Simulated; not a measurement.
## Computed properties of BaCu2Se2

```xyz
5
Lattice="-2.0200 2.0200 6.5927 2.0200 -2.0200 6.5927 2.0200 2.0200 -6.5927" Properties=species:S:1:pos:R:3 pbc="T T T"
Ba    0.0000    0.0000    0.0000
Cu    0.0000    2.0200    3.2964
Cu    2.0200    0.0000    3.2964
Se    0.0000    0.0000    4.7652
Se    0.0000    0.0000    8.4203
```

Atom numbers follow the list: Ba1, Cu2, Cu3, Se4, Se5.

The cell is COD entry 1521196, as deposited and not checked against the literature; nothing was relaxed.

Spin–orbit coupling is left out, though it moves levels of the heavy atoms by tenths of an eV or more.

Methods: DFT, PBE, all-electron LAPW, scalar-relativistic; DFT, PBE, PAW with the program's default frozen-core files, scalar-relativistic.

For LAPW: a Γ-centred 8×8×11 k mesh, Fermi–Dirac smearing of 0.05 eV, basis error target 1 meV/atom, no spin polarisation; this mesh doesn't keep the crystal's whole symmetry, which leaves small spurious terms. PAW takes a cutoff of 420 eV at this cell. The runs share mesh, smearing and spin set-up. Values come from LAPW unless marked.

- Band gap: 0.43 eV, direct at Γ
- Pressure at this cell: 1.24 GPa
- Stress xx, yy, zz (compression positive): 1.40, 1.40, 0.94 GPa
- Volume per atom: 21.52 Å³

(1) Löwdin charges (with 0.72 e of the cell spilling out of the atomic basis, so their sizes and signs hang on that basis): what does the calculation give?

(2) Largest force: what does the calculation give?

(3) Predict this quantity. Bader charges (from the PAW run).

## Answers

(1) Ba1 1.63, Cu2 0.52, Se4 -0.97 e.

(2) 0.00560 Ha/bohr on Se4.

(3) Ba1 +1.34, Cu2 +0.30, Se4 -0.97 e.

Time and hardware: of two timed runs behind this (inputs of 5 atoms), the shorter needed 34 s of wall time and the longer 3.1 min, on 2 threads (processor not recorded). The program was a development build.
